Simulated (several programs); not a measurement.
## TaAlO₄ (Cmmm): methods side by side

TaAlO₄ (Cmmm) from a database structure, relaxed with r2SCAN in the unnamed code, was computed with several methods. It is orthorhombic, Cmmm (No. 65); conventional cell a = 6.380 Å, b = 6.496 Å, c = 2.987 Å, 10.32 Å³ an atom. Ta is surrounded by 6 O at 1.97–1.99 Å; Al is surrounded by 6 O at 1.93–1.94 Å; O is surrounded by 2 Al at 1.93 Å and 1 Ta at 1.97 Å; O is surrounded by 1 Al at 1.94 Å and 2 Ta at 1.99 Å. (Simulation; spin polarisation is off.)

```cif
data_structure
_symmetry_space_group_name_H-M 'Cmmm'
_symmetry_Int_Tables_number 65
_cell_length_a 6.3796
_cell_length_b 6.4960
_cell_length_c 2.9871
_cell_angle_alpha 90.000
_cell_angle_beta 90.000
_cell_angle_gamma 90.000
_cell_volume 123.79
loop_
_atom_site_label
_atom_site_type_symbol
_atom_site_symmetry_multiplicity
_atom_site_Wyckoff_symbol
_atom_site_fract_x
_atom_site_fract_y
_atom_site_fract_z
_atom_site_occupancy
Ta1 Ta 2 a 0.00000 0.00000 0.00000 1
Al1 Al 2 c 0.50000 0.00000 0.50000 1
O1 O 4 g 0.69173 0.00000 0.00000 1
O2 O 4 j 0.50000 0.70136 0.50000 1
```

Gaps and times are for a single point on this cell; volume and bulk modulus come from each method's own relaxation or energy curve at fixed shape, which is too stiff where a cell has free coordinates or axes. Times are rough, from shared hosts (AMD EPYC; Arm Neoverse V1; Arm Neoverse V2), and each method has its own mesh and cell size. A double dagger marks a value from a curve with shape and coordinates held. Gaps from k meshes are read at a limited set of points (mesh, symmetry points, PBE's band edges), so each method's own least gap may be somewhat smaller. Minimal bases can be far off for gaps. Times of the plane-wave rungs are withheld (a dash), since they come from other jobs, hosts and meshes; the meshes of hybrids and Hartree-Fock don't converge their gaps to the digits shown. GLLB-SC's gap includes the derivative discontinuity. d marks a direct gap, i an indirect one (no mark: not told apart), a dash a value that wasn't computed or didn't pass its checks.

| method | kind | gap (eV) | own volume (Å³/atom) | bulk modulus (GPa) | atoms computed | processor time |
| --- | --- | --- | --- | --- | --- | --- |
| PBEsol | semilocal | – | 10.34 | – | 6 | – |
| light PBE (260 eV, its own mesh) | light plane-wave | 1.96 d | – | – | 6 | 1.2 s |
| LDA | semilocal | 1.80 d | 10.08 | – | 6 | – |
| PBE | semilocal | 1.97 d | 10.61 | 250‡ | 6 | – |
| PBE/SZV (CP2K) | small basis | 1.12 d | 10.94‡ | 230‡ | 6 | – |
| r2SCAN | semilocal | 2.41 d | 10.32 | 277‡ | 6 | – |
| GLLB-SC (GPAW) | model potential | 4.20 | – | – | 6 | – |
| PBE/DZVP (CP2K) | small basis | 1.88 d | 10.43‡ | 251‡ | 6 | – |
| PBE+SOC | semilocal | 1.97 d | – | – | 6 | – |
| PBE0 | hybrid | 4.26 d | – | – | 6 | – |
| r2SCAN0 | hybrid | 4.59 d | – | – | 6 | – |
| DDH-PBE0 | hybrid | 3.95 d | – | – | 6 | – |
| HSE06 | hybrid | 3.49 d | – | – | 6 | – |

Against HSE06 (3.49 eV) the nearest gap at the points sampled is that of DDH-PBE0 (+0.47 eV) and the farthest that of PBE/SZV (CP2K) (-2.37 eV). HSE06 is only a yardstick of convenience, and nearness to it can be luck.

Volumes against r2SCAN's: PBEsol +0.2 %, LDA -2.3 %, PBE +2.9 %.

Only the rows marked +SOC include spin-orbit coupling.
